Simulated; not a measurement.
# LaSF

The computed numbers are results of PBE with spin–orbit coupling (two-component spinors) in a plane-wave PAW code at 420 eV, 6×6×4 k-mesh, Gaussian smearing of 0.05 eV; PAW files: the program's generated set soft_2.

```
La S F
1.0
     4.05844    0.00000    0.00000
     0.00000    4.05844    0.00000
     0.00000    0.00000    7.01903
La S F
2 2 2
Direct
  0.50000 0.00000 0.23167
  0.00000 0.50000 0.76833
  0.50000 0.00000 0.64949
  0.00000 0.50000 0.35051
  0.00000 0.00000 0.00000
  0.50000 0.50000 0.00000
```

The chain of runs began from a cell as deposited in COD, expanded in volume.

The run above is the reference. The same cell was run again with other input settings; several of them aren't fit for production, so the rows show the settings' effect and aren't properties of the material.

```tsv
keys changed	outcome	ΔE (meV/atom)	P (GPa)	gap on the mesh (eV)	cell moment (μB)	largest force component (eV/Å)	SCF iterations	rough core-seconds	new warnings
none (reference)	converged	0.0	0.0	1.45	0.00 (no moment typed)	0.004	–	–	–
hamiltonian.hubbard: {"sites": [{"species": "La", "l": "f", "u_eff": 2.0}], "double_counting": "fll"}; basis.ecutwfc: 420 → "400 eV"	converged	–	0.6	1.43	0.00 (no moment typed)	0.013	12	140	cutoff below recommended
hamiltonian.hubbard: {"sites": [{"species": "La", "l": "f", "u_eff": 6.0}], "double_counting": "amf"}	converged	–	0.0	1.46	0.00 (no moment typed)	0.004	12	140	–
basis.ecutwfc: 420 → "200 eV"; scf.eigensolver.kind: "davidson"; basis.precision: "f64"	converged	4014.0	3.0	1.41	0.00 (no moment typed)	0.398	12	70	cutoff below recommended
kpoints.mp_grid.shift: [0.5, 0.5, 0.5]	converged	0.0	0.0	1.90	0.00 (no moment typed)	0.004	12	30	–
kpoints.mp_grid.grid: [6, 6, 4] → [5, 5, 3]	converged	0.1	0.0	1.45	0.00 (no moment typed)	0.004	12	40	–
basis.ecutrho_ratio: 4 → 9	converged	0.0	0.0	1.45	0.00 (no moment typed)	0.004	12	120	–
```

ΔE is the energy with the smearing extrapolated to zero. It is left out where the change alters the Hamiltonian or the spin treatment. The varied runs start from atomic densities (corrected by the program's trained start where that serves), with the default search for lower states unless a row changes it.

(1) What happens with these changes: scf.mixing.algorithm: "broyden"; scf.mixing.beta: 0.5; scf.mixing.ndim: 8?

(2) What happens with these changes: kpoints.mp_grid.shift: [0.5, 0.5, 0.5]; basis.ecutwfc: 420 → "44.1 Ry"?

Answers:

(1) outcome converged, ΔE (meV/atom) 0.0, P (GPa) 0.0, gap on the mesh (eV) 1.46, cell moment (μB) 0.00 (no moment typed), largest force component (eV/Å) 0.004, SCF iterations 13, rough core-seconds 90.

(2) outcome converged, ΔE (meV/atom) -2.0, P (GPa) 0.0, gap on the mesh (eV) 1.90, cell moment (μB) 0.00 (no moment typed), largest force component (eV/Å) 0.004, SCF iterations 12, rough core-seconds 60.

1 further run (cut off, refused for memory, with changed atoms or starts, or in doubt) is left out.

Of the reference: Kohn–Sham gaps of semilocal functionals lie under measured ones, often by a third or more.

Hardware used for the timed runs behind this: 4 threads of Intel Xeon Platinum 8259CL (Skylake/Cascade Lake). The hosts were shared, and the program was a development build.
